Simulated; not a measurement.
# CsI: elastic constants from stress and strain

```
CELL_PARAMETERS angstrom
4.56670 0.00000 0.00000
0.00000 4.56670 0.00000
0.00000 0.00000 4.56670
ATOMIC_POSITIONS crystal
Cs 0.00000 0.00000 0.00000
I 0.50000 0.50000 0.50000
```

Atoms are numbered in the order listed.

The cell is COD entry 9008790, as deposited and not checked against the literature; nothing was relaxed.

No spin–orbit coupling, which matters for the heavy atoms here.

Level of theory: DFT, PBE, all-electron LAPW, scalar-relativistic.

Sampling and basis: a Γ-centred 7×7×7 k mesh, Fermi–Dirac smearing of 0.01 eV, basis error target 0.25 meV/atom, no spin polarisation.

The unstrained cell is at 0.75 GPa. Large strains and very small stresses are left out. Each strain is applied once, with fractional coordinates held (clamped ions), and σ below is the change of stress, positive in tension. One finite strain gives stress–strain coefficients at this pressure with an error of the order of the strain times third-order constants, a few per cent for each per cent of strain.

**Question.** With z strained by -3 % at fixed volume, the run gives σzz − σxx = -0.84 GPa and εzz − εxx = -0.0453. Which stiffness follows?

**Answer.** C11 − C12 = (σzz − σxx)/(εzz − εxx) = 18 GPa.

Cost: of two timed runs behind this (inputs of 2 atoms), the shorter took 10 s of wall time and the longer 19 s, on one thread of Intel Xeon 6975P-C (Granite Rapids) or Intel Xeon Platinum 8259CL (Skylake/Cascade Lake). The hosts were shared, so the times are rough. The program was a development build.
